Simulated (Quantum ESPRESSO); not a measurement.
# KNbO3 (P4mm) in Quantum ESPRESSO: a series of runs, part 3 of 4

Quantum ESPRESSO 7.5.

### Step 4. Berry-phase polarisation, LDA

pw.in

```
&CONTROL
  calculation = 'scf'
  prefix = 'pwscf'
  outdir = './tmp'
  pseudo_dir = './pseudo'
  tprnfor = .true.
  tstress = .true.
  disk_io = 'low'
/
&SYSTEM
  ibrav = 0
  nat = 5
  ntyp = 3
  ecutwfc = 84
  nbnd = 28
  occupations = 'smearing'
  smearing = 'fd'
  degauss = 0.00367493
/
&ELECTRONS
  conv_thr = 1d-09
  electron_maxstep = 120
  mixing_beta = 0.5
/
ATOMIC_SPECIES
Nb    92.9064 Nb.upf
K     39.0983 K.upf
O     15.9990 O.upf
CELL_PARAMETERS angstrom
   3.9960000000    0.0000000000    0.0000000000
   0.0000000000    3.9960000000    0.0000000000
   0.0000000000    0.0000000000    4.0630000000
ATOMIC_POSITIONS crystal
Nb     0.5000000000    0.5000000000    0.5000000000
K      0.0000000000    0.0000000000    0.0180000000
O      0.0000000000    0.5000000000    0.5400000000
O      0.5000000000    0.0000000000    0.5400000000
O      0.5000000000    0.5000000000    0.0440000000
K_POINTS automatic
3 3 3 0 0 0
```

relax.in

```
&CONTROL
  calculation = 'relax'
  prefix = 'pwscf'
  outdir = './tmp'
  pseudo_dir = './pseudo'
  tprnfor = .true.
  tstress = .true.
  disk_io = 'low'
  nstep = 40
  forc_conv_thr = 0.0001
  etot_conv_thr = 1d-06
/
&SYSTEM
  ibrav = 0
  nat = 5
  ntyp = 3
  ecutwfc = 84
  nbnd = 28
  occupations = 'smearing'
  smearing = 'fd'
  degauss = 0.00367493
/
&ELECTRONS
  conv_thr = 1d-09
  electron_maxstep = 120
  mixing_beta = 0.5
/
&IONS
  ion_dynamics = 'bfgs'
/
ATOMIC_SPECIES
Nb    92.9064 Nb.upf
K     39.0983 K.upf
O     15.9990 O.upf
CELL_PARAMETERS angstrom
   3.9960000000    0.0000000000    0.0000000000
   0.0000000000    3.9960000000    0.0000000000
   0.0000000000    0.0000000000    4.0630000000
ATOMIC_POSITIONS crystal
Nb     0.5000000000    0.5000000000    0.5000000000
K      0.0000000000    0.0000000000    0.0180000000
O      0.0000000000    0.5000000000    0.5400000000
O      0.5000000000    0.0000000000    0.5400000000
O      0.5000000000    0.5000000000    0.0440000000
K_POINTS automatic
3 3 3 0 0 0
```

scf2.in

```
&CONTROL
  calculation = 'scf'
  prefix = 'pwscf'
  outdir = './tmp'
  pseudo_dir = './pseudo'
  tprnfor = .true.
  tstress = .true.
  disk_io = 'low'
/
&SYSTEM
  ibrav = 0
  nat = 5
  ntyp = 3
  ecutwfc = 84
  nbnd = 28
  occupations = 'fixed'
/
&ELECTRONS
  conv_thr = 1d-11
  electron_maxstep = 120
  mixing_beta = 0.5
  startingpot = 'file'
  startingwfc = 'file'
/
ATOMIC_SPECIES
Nb    92.9064 Nb.upf
K     39.0983 K.upf
O     15.9990 O.upf
CELL_PARAMETERS angstrom
   3.9960000000    0.0000000000    0.0000000000
   0.0000000000    3.9960000000    0.0000000000
   0.0000000000    0.0000000000    4.0630000000
ATOMIC_POSITIONS crystal
Nb     0.5000000000    0.5000000000    0.4963973781
K      0.0000000000    0.0000000000    0.0098131079
O      0.0000000000    0.5000000000    0.5454097265
O      0.5000000000    0.0000000000    0.5454097265
O      0.5000000000    0.5000000000    0.0449700611
K_POINTS automatic
3 3 3 0 0 0
```

berry1.in

```
&CONTROL
  calculation = 'nscf'
  prefix = 'pwscf'
  outdir = './tmp'
  pseudo_dir = './pseudo'
  disk_io = 'low'
  lberry = .true.
  gdir = 1
  nppstr = 8
/
&SYSTEM
  ibrav = 0
  nat = 5
  ntyp = 3
  ecutwfc = 84
  occupations = 'fixed'
/
&ELECTRONS
  conv_thr = 1d-10
  electron_maxstep = 120
  mixing_beta = 0.5
/
ATOMIC_SPECIES
Nb    92.9064 Nb.upf
K     39.0983 K.upf
O     15.9990 O.upf
CELL_PARAMETERS angstrom
   3.9960000000    0.0000000000    0.0000000000
   0.0000000000    3.9960000000    0.0000000000
   0.0000000000    0.0000000000    4.0630000000
ATOMIC_POSITIONS crystal
Nb     0.5000000000    0.5000000000    0.4963973781
K      0.0000000000    0.0000000000    0.0098131079
O      0.0000000000    0.5000000000    0.5454097265
O      0.5000000000    0.0000000000    0.5454097265
O      0.5000000000    0.5000000000    0.0449700611
K_POINTS automatic
8 3 3 0 0 0
```

berry2.in

```
&CONTROL
  calculation = 'nscf'
  prefix = 'pwscf'
  outdir = './tmp'
  pseudo_dir = './pseudo'
  disk_io = 'low'
  lberry = .true.
  gdir = 2
  nppstr = 8
/
&SYSTEM
  ibrav = 0
  nat = 5
  ntyp = 3
  ecutwfc = 84
  occupations = 'fixed'
/
&ELECTRONS
  conv_thr = 1d-10
  electron_maxstep = 120
  mixing_beta = 0.5
/
ATOMIC_SPECIES
Nb    92.9064 Nb.upf
K     39.0983 K.upf
O     15.9990 O.upf
CELL_PARAMETERS angstrom
   3.9960000000    0.0000000000    0.0000000000
   0.0000000000    3.9960000000    0.0000000000
   0.0000000000    0.0000000000    4.0630000000
ATOMIC_POSITIONS crystal
Nb     0.5000000000    0.5000000000    0.4963973781
K      0.0000000000    0.0000000000    0.0098131079
O      0.0000000000    0.5000000000    0.5454097265
O      0.5000000000    0.0000000000    0.5454097265
O      0.5000000000    0.5000000000    0.0449700611
K_POINTS automatic
3 8 3 0 0 0
```

berry3.in

```
&CONTROL
  calculation = 'nscf'
  prefix = 'pwscf'
  outdir = './tmp'
  pseudo_dir = './pseudo'
  disk_io = 'low'
  lberry = .true.
  gdir = 3
  nppstr = 8
/
&SYSTEM
  ibrav = 0
  nat = 5
  ntyp = 3
  ecutwfc = 84
  occupations = 'fixed'
/
&ELECTRONS
  conv_thr = 1d-10
  electron_maxstep = 120
  mixing_beta = 0.5
/
ATOMIC_SPECIES
Nb    92.9064 Nb.upf
K     39.0983 K.upf
O     15.9990 O.upf
CELL_PARAMETERS angstrom
   3.9960000000    0.0000000000    0.0000000000
   0.0000000000    3.9960000000    0.0000000000
   0.0000000000    0.0000000000    4.0630000000
ATOMIC_POSITIONS crystal
Nb     0.5000000000    0.5000000000    0.4963973781
K      0.0000000000    0.0000000000    0.0098131079
O      0.0000000000    0.5000000000    0.5454097265
O      0.5000000000    0.0000000000    0.5454097265
O      0.5000000000    0.5000000000    0.0449700611
K_POINTS automatic
3 3 8 0 0 0
```

Potentials or basis: PseudoDojo 0.4.1 SR LDA standard.

The run is started by

```sh
OMP_NUM_THREADS=1 pw.x -in pw.in > pw.out
OMP_NUM_THREADS=1 pw.x -in relax.in > relax.out
OMP_NUM_THREADS=1 pw.x -in scf2.in > scf2.out
OMP_NUM_THREADS=1 pw.x -in berry1.in > berry1.out
OMP_NUM_THREADS=1 pw.x -in berry2.in > berry2.out
OMP_NUM_THREADS=1 pw.x -in berry3.in > berry3.out
```

pw.out:

```text
This program is part of the open-source Quantum ESPRESSO suite
     for quantum simulation of materials; please cite
[... 9 lines left out ...]
     --------------------
     sticks:   dense  smooth     PW     G-vecs:    dense   smooth      PW
     Sum        1533    1533    421                45553    45553    6675

     Using Slab Decomposition

     bravais-lattice index     =            0
     lattice parameter (alat)  =       7.5513  a.u.
     unit-cell volume          =     437.8188 (a.u.)^3
     number of atoms/cell      =            5
     number of atomic types    =            3
     number of electrons       =        40.00
     number of Kohn-Sham states=           28
     kinetic-energy cutoff     =      84.0000  Ry
     charge density cutoff     =     336.0000  Ry
     scf convergence threshold =      1.0E-09
     mixing beta               =       0.5000
     number of iterations used =            8  plain     mixing
     Exchange-correlation= SLA  PW   NOGX NOGC
                           (   1   4   0   0   0   0   0)

     celldm(1)=   7.551346  celldm(2)=   0.000000  celldm(3)=   0.000000
     celldm(4)=   0.000000  celldm(5)=   0.000000  celldm(6)=   0.000000

     crystal axes: (cart. coord. in units of alat)
               a(1) = (   1.000000   0.000000   0.000000 )
               a(2) = (   0.000000   1.000000   0.000000 )
               a(3) = (   0.000000   0.000000   1.016767 )

     reciprocal axes: (cart. coord. in units 2 pi/alat)
               b(1) = (  1.000000  0.000000  0.000000 )
               b(2) = (  0.000000  1.000000  0.000000 )
               b(3) = (  0.000000  0.000000  0.983510 )

     PseudoPot. # 1 for Nb read from file:
[... 67 lines left out ...]

     iteration #  1     ecut=    84.00 Ry     beta= 0.50
     Davidson diagonalization with overlap
     ethr =  1.00E-02,  avg # of iterations =  6.8

     total energy              =    -283.19924019 Ry
     estimated scf accuracy    <       2.28250074 Ry
[... 71 lines left out ...]
     iteration # 12     ecut=    84.00 Ry     beta= 0.50
     Davidson diagonalization with overlap
     ethr =  4.52E-12,  avg # of iterations =  4.0

     End of self-consistent calculation

          k = 0.0000 0.0000 0.0000 (  5663 PWs)   bands (ev):

   -46.6692 -22.9274 -22.8143 -22.8143 -18.9822  -8.8134  -8.3364  -8.3225
    -2.7337  -2.7290  -2.7290   5.7197   5.7204   5.7204   6.4301   6.4301
     6.8553   6.9935   7.1793   7.1793   9.5172  10.1944  10.1944  13.5420
    13.6663  14.3303  15.6874  15.8089
[... 31 lines left out ...]
   -46.6644 -23.0011 -22.9066 -22.9059 -18.9383  -7.8859  -7.6914  -7.6400
    -2.8790  -2.8639  -2.7110   3.4175   3.4242   3.9374   4.3878   4.5138
     4.5322   7.3702   7.4514   7.6595  12.3897  12.5166  12.5477  16.7149
    17.2117  17.2160  17.8643  18.0926

     the Fermi energy is     8.6420 ev

!    total energy              =    -284.06420066 Ry
     estimated scf accuracy    <          3.6E-10 Ry
     smearing contrib. (-TS)   =      -0.00000000 Ry
     internal energy E=F+TS    =    -284.06420066 Ry

     The total energy is F=E-TS. E is the sum of the following terms:
     one-electron contribution =     -73.08876622 Ry
     hartree contribution      =      57.64567905 Ry
     xc contribution           =     -63.18221395 Ry
     ewald contribution        =    -205.43889954 Ry

     convergence has been achieved in  12 iterations

     Forces acting on atoms (cartesian axes, Ry/au):

     atom    1 type  1   force =     0.00000000    0.00000000   -0.01522763
     atom    2 type  2   force =     0.00000000    0.00000000   -0.00300535
     atom    3 type  3   force =     0.00000000    0.00000000    0.00656369
     atom    4 type  3   force =     0.00000000    0.00000000    0.00656369
     atom    5 type  3   force =     0.00000000    0.00000000    0.00510560

     Total force =     0.018792     Total SCF correction =     0.000006

     Computing stress (Cartesian axis) and pressure

          total   stress  (Ry/bohr**3)                   (kbar)     P=      -69.16
  -0.00054872   0.00000000   0.00000000          -80.72        0.00        0.00
   0.00000000  -0.00054872   0.00000000            0.00      -80.72        0.00
   0.00000000   0.00000000  -0.00031292            0.00        0.00      -46.03

=------------------------------------------------------------------------------=
   JOB DONE.
=------------------------------------------------------------------------------=
```

scf2.out:

```text
This program is part of the open-source Quantum ESPRESSO suite
     for quantum simulation of materials; please cite
[... 9 lines left out ...]
     --------------------
     sticks:   dense  smooth     PW     G-vecs:    dense   smooth      PW
     Sum        1533    1533    421                45553    45553    6675
[... 193 lines left out ...]
  -0.00057907   0.00000000   0.00000000          -85.18        0.00        0.00
   0.00000000  -0.00057907   0.00000000            0.00      -85.18        0.00
   0.00000000   0.00000000  -0.00019431            0.00        0.00      -28.58

=------------------------------------------------------------------------------=
   JOB DONE.
=------------------------------------------------------------------------------=
```

Run time: 5.1 min. Hardware: 1 thread of Arm Neoverse V1, shared host; peak memory 0.1 GiB.

What came out:

| Quantity | Value |
| --- | --- |
| Free energy | -3864.8987 eV |
| Pressure after relaxing | -6.6 GPa |
| Band gap on the k mesh | 1.88 eV, indirect (least direct gap 2.36 eV) |

Stress tensor (GPa, compression positive):
```
-8.52  0.00  0.00
 0.00 -8.52  0.00
 0.00  0.00 -2.86
```

Step by step:
| step | energy change (eV) | largest force (eV/Å) | pressure (GPa) |
| --- | --- | --- | --- |
| 1 | 0.0000 | 0.3915 | -6.92 |
| 2 | -0.0037 | 0.1909 | -6.66 |
| 3 | -0.0060 | 0.0963 | -6.47 |
| 4 | -0.0068 | 0.0907 | -6.52 |
| 5 | -0.0074 | 0.0780 | -6.63 |
| 6 | -0.0078 | 0.0556 | -6.75 |
| 7 | -0.0080 | 0.0700 | -6.78 |
| 8 | -0.0082 | 0.0572 | -6.75 |
| 9 | -0.0084 | 0.0184 | -6.67 |
| 10 | -0.0084 | 0.0041 | -6.64 |
| 11 | -0.0084 | 0.0002 | -6.63 |

Final structure:
```yaml
crystal:
  lattice:
    - [3.99600, 0.00000, 0.00000]
    - [0.00000, 3.99600, 0.00000]
    - [0.00000, 0.00000, 4.06300]
  atoms:
    - { symbol: Nb, position: [0.50000, 0.50000, 0.49640] }
    - { symbol: K, position: [0.00000, 0.00000, 0.00981] }
    - { symbol: O, position: [0.00000, 0.50000, 0.54541] }
    - { symbol: O, position: [0.50000, 0.00000, 0.54541] }
    - { symbol: O, position: [0.50000, 0.50000, 0.04497] }
```

Berry-phase polarisation along the lattice vectors (C/m²): 0.493, 0.493, 1.059; quanta: 0.987, 0.987, 1.003

Berry phases in units of 2π:
```tsv
direction	ionic	electronic	their sum is defined modulo
a1	0.500	0.000	1
a2	0.500	0.000	1
a3	0.356	0.699	1
```

Caveat: the k mesh is coarse (spacing up to 0.52 Å⁻¹), so the values aren't converged; with symmetry on, the polarisation can be off by several percent; an odd mesh through Γ misses points on the zone boundary, where band edges often lie.

[end of part 3 of 4]
